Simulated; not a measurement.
# YPd3: pressure against volume

YPd3, Pm-3m, a = 4.057 Å. The structure is a COD entry; whether it is the stable form wasn't checked. The program: PBEsol, PAW, 420 eV, Γ-centred 10×10×10 mesh on 4 atoms, Gaussian smearing 0.10 eV; no spin polarisation. Symmetry fixes shape and atoms, so the cell is only scaled; pressure is positive in compression.

```
V (Å³/atom) P (GPa)
     14.693        ?
     15.194    17.35
     15.695    10.51
     16.196     4.77
     16.696    -0.03
     17.197    -4.04
     17.698    -7.40
     18.366   -11.03
```

Q: Take V0 = 16.696 Å³/atom, count pressures from its P0 = -0.03 GPa, fit the third-order Birch–Murnaghan form to the other rows, and predict the missing pressure.

A: With the Eulerian strain f = ½[(V0/V)^(2/3) − 1] and y = (P − P0)/[3f(1 + 2f)^(5/2)], the form is the line y = B0 + 1.5 B0 (B0′ − 4) f. Rows (f, y): 0.03243, 152.7; 0.02104, 150.6; 0.01024, 148.5; -0.00976, 143.9; -0.01905, 142.1; -0.03079, 139.6. Means f = 0.0006850, y = 146.23; Σ(Δf)² = 0.003003, ΣΔfΔy = 0.6306; the slope is their ratio. y = 146.1 + 210.0 f GPa, so B0 = 146.1 GPa and B0′ = 4 + 2 × (210.0)/(3 × 146.1) = 4.96. At V = 14.693, f = 0.04447, y = 155.44 and P = 25.63 GPa. The run gave 25.52 GPa, so the fit is 0.11 GPa too high, a small miss on the scale of the series.

Wall times with 4 atoms in the input, where recorded: PBEsol single point (7 runs), 1.7 to 2.3 s each on one thread of AMD EPYC 9R45 (Zen 5); PBEsol cell relaxation, 32 s on one thread of Arm Neoverse V1. Each time covers all that its run computed. The hosts were shared, and the program was a development build.
